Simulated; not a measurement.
## Calculated gradients around a point defect for ZnS with Sn replacing Zn

Defect: Sn replacing Zn, neutral cell, 48 atoms; a supercell of ZnS (space group P6_3mc) built from a COD entry, with the ions relaxed around the defect (PBE).

```
CELL_PARAMETERS angstrom
7.64540 0.00000 0.00000
-5.73405 9.93167 0.00000
0.00000 0.00000 12.52000
ATOMIC_POSITIONS crystal
Zn 0.99096 0.99259 0.98869
Zn 0.00652 0.33034 0.00194
Zn 0.00400 0.66661 0.00101
Zn 0.49782 0.00030 0.00011
Zn 0.51170 0.33746 0.99058
Zn 0.50010 0.66622 0.99979
Zn 0.99003 0.00083 0.50645
Zn 0.98266 0.34239 0.50824
Zn 0.99714 0.67248 0.49733
Zn 0.49418 0.00359 0.49834
Zn 0.49776 0.33974 0.50665
Zn 0.49447 0.66893 0.49861
Sn 0.21196 0.19404 0.26428
Zn 0.16265 0.54399 0.25069
Zn 0.16112 0.88547 0.24758
Zn 0.68836 0.22702 0.24862
Zn 0.68290 0.56804 0.24903
Zn 0.64245 0.88054 0.24936
Zn 0.33074 0.11271 0.74982
Zn 0.33025 0.44592 0.74958
Zn 0.33262 0.78046 0.74916
Zn 0.82808 0.11223 0.74969
Zn 0.83792 0.45112 0.75273
Zn 0.82687 0.77343 0.74749
S 0.95464 0.95941 0.17086
S 0.02084 0.32224 0.18986
S 0.01429 0.66625 0.18728
S 0.49597 0.00412 0.18733
S 0.56864 0.35953 0.17229
S 0.49130 0.65993 0.18657
S 0.99349 0.99794 0.69207
S 0.99468 0.33597 0.69291
S 0.00108 0.66948 0.68393
S 0.49651 0.00209 0.68523
S 0.50389 0.33756 0.69239
S 0.49496 0.66708 0.68503
S 0.15356 0.23025 0.46991
S 0.16057 0.55848 0.43726
S 0.16030 0.89527 0.43547
S 0.65765 0.22671 0.43632
S 0.66292 0.55888 0.43628
S 0.66044 0.89175 0.43646
S 0.33118 0.11139 0.93730
S 0.33650 0.44455 0.93651
S 0.33631 0.77924 0.93652
S 0.82968 0.11001 0.93664
S 0.84836 0.44651 0.93705
S 0.82899 0.76894 0.93273
```

Sites (sets of like atoms) are named by element and the number of their first atom in this list.

The defect sits at fractional position (0.2120, 0.1940, 0.2643).

Level of theory: DFT, PBE, plane waves and PAW, scalar-relativistic, 420 eV cutoff, Γ-centred 3×2×2 k-points, Fermi–Dirac smearing 0.01 eV.

Conventions: |V_zz| ≥ |V_yy| ≥ |V_xx|, η = (V_xx − V_yy)/V_zz, C_Q = eQV_zz/h.

Moments used: Q(33S) = -69.40 mb; Q(67Zn) = 122.0 mb. A dash for C_Q marks nuclei without such a moment.

The last gradient column comes from a run on the pure host: its own cell of 8 atoms at the same lattice, PBE, 10×10×3 k-points, ions relaxed with PBE. Small differences can come from the two k-meshes.

(1) List the sites by distance from the defect with their parameters.

Answers

(1) The run is not spin-polarised.

```csv
site,atoms alike,distance (Å),to the next image (Å),V_zz (10²¹ V/m²),η,C_Q (MHz),V_zz (η) in the pure host
Sn,1,0.00,7.65,6.10,0.20,–,Zn -0.007 (0.00)
S37,1,2.68,7.46,-5.03,0.25,8.44,0.18 (0.00)
S25,1,2.68,7.49,-5.20,0.05,8.72,0.11 (0.00)
S29,1,2.68,6.20,-5.10,0.09,8.57,0.11 (0.00)
S26,1,2.70,5.67,1.97,0.70,-3.31,0.11 (0.00)
Zn15,1,3.37,6.98,-1.07,0.97,-3.14,-0.007 (0.00)
S33,1,7.53,7.80,-0.76,0.77,1.28,0.11 (0.00)
Zn21,1,8.04,8.33,0.30,0.93,0.891,-0.007 (0.00)
```

The nearest sites are listed, then the nearest (where missing) and the farthest of each element: 8 of 48 sites, with |V_zz| up to 2.05 on the others.

Against the pure host, among the host's own atoms, the gradient tensor moves most on S37 at 2.68 Å, by 5.21 along its most changed direction (V_zz from 0.18 to -5.03); on Zn21, the farthest listed (8.04 Å), it moves by 0.30. On S25, S29, S26 and S33 the largest value lies along another axis than in the host, so the two V_zz can't be compared directly. On S37 the defect's part outweighs the host's, and V_zz turns sign along the same axis.

The impurity has 4 S at 2.68–2.70 Å. It stands 0.6 Å off the host's site. Its isomer shift, from the density at the nucleus and a line fitted to measured compounds (rms miss 0.12 mm/s), is 3.80 mm/s against SnO₂, with ΔE_Q = -0.51 mm/s.

The defect repeats with the cell of 48 atoms, so it feels its images. S33 and Zn21 lie about as near to a second image as to the first, so V_zz and η there (zeros too) aren't those beside a lone defect. The shape of the repeated cell lowers the symmetry of the defect's site from 3m to 1, so η and the spread among like neighbours partly reflect the cell. Without spin–orbit coupling (the program notes it for Sn) the gradients can shift by some per cent, and by up to a factor of two, as the program warns. Where η is near 1 the sign of V_zz means little.

Of two timed runs behind this (inputs of 8 to 48 atoms), the shorter needed 65 s of wall time and the longer 12 min, on 1 to 4 threads of Arm Neoverse N1 or Arm Neoverse V1. Launch command of the longer: `dft run input.yaml --threads 4 --pin off --max-ram 8192MiB --backend cpu --events-out ev --progress --plain --runs-dir out`. The machines were shared, and the program was a development build.
